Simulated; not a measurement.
Runs of the program on NaBi. The structure is tetragonal, space group P4/mmm (No. 123). The conventional cell has a = 3.405 Å, b = 3.405 Å, c = 4.867 Å, α = 90.00°, β = 90.00°, γ = 90.00°. Around Bi (site symmetry 4/mmm) lie 4 Bi at 3.41 Å and 8 Na at 3.42 Å. Na (site symmetry 4/mmm) is surrounded by 4 Na at 3.41 Å and 8 Bi at 3.42 Å. The cell is a database's computed one.

| task | level | potentials or basis | spin | cell | k mesh | cutoff (eV) | smearing | pressure (GPa) | relaxed volume (Å³/atom) |
| --- | --- | --- | --- | --- | --- | --- | --- | --- | --- |
| relaxation of cell and atoms | revPBE+D3(BJ) | all-electron LAPW, scalar-relativistic | off | relaxed | 8 × 8 × 6 | - | fermi-dirac 0.05 eV | 0.0 | 26.56 |
| band structure | PBEsol | all-electron LAPW, relativistic spinors | SOC, no magnetisation | as given | 6 × 6 × 5 | 163 | fermi-dirac 0.05 eV | 0.2 | - |
| relaxation of the atoms | revPBE | all-electron LAPW, scalar-relativistic | off | atoms relaxed from: atoms moved at random, drawn with an rms of 0.02 Å | 8 × 8 × 6 | - | methfessel-paxton 0.1 eV | 1.9 | - |
| band structure | LDA | all-electron LAPW, scalar-relativistic | off | as given | 8 × 8 × 6 | 163 | fermi-dirac 0.05 eV | -2.0 | - |
| relaxation of cell and atoms | RPBE | all-electron LAPW, scalar-relativistic | off | relaxed | 8 × 8 × 6 | - | fermi-dirac 0.05 eV | 0.0 | (a) |

Alike in all rows: basis error allowed 0.001 eV/atom.

Q: Estimate the missing entries.

A: (a) 30.21.

Caveats: the k mesh is thin for a metal, which can move the energy by tens of meV per atom (some runs).

Runs at the PBE level aren't shown here.

Wall time of the runs with 2 atoms in the input: LDA band structure, 16 s; revPBE+D3(BJ) cell relaxation, 38 s; RPBE cell relaxation, 38 s; revPBE relaxation, 89 s; PBEsol band structure with spin-orbit coupling, 1.8 min. They ran on one thread of Arm Neoverse V1 or Arm Neoverse V2. Each time covers all that its run computed. The hosts were shared with other jobs. The program was a development build.
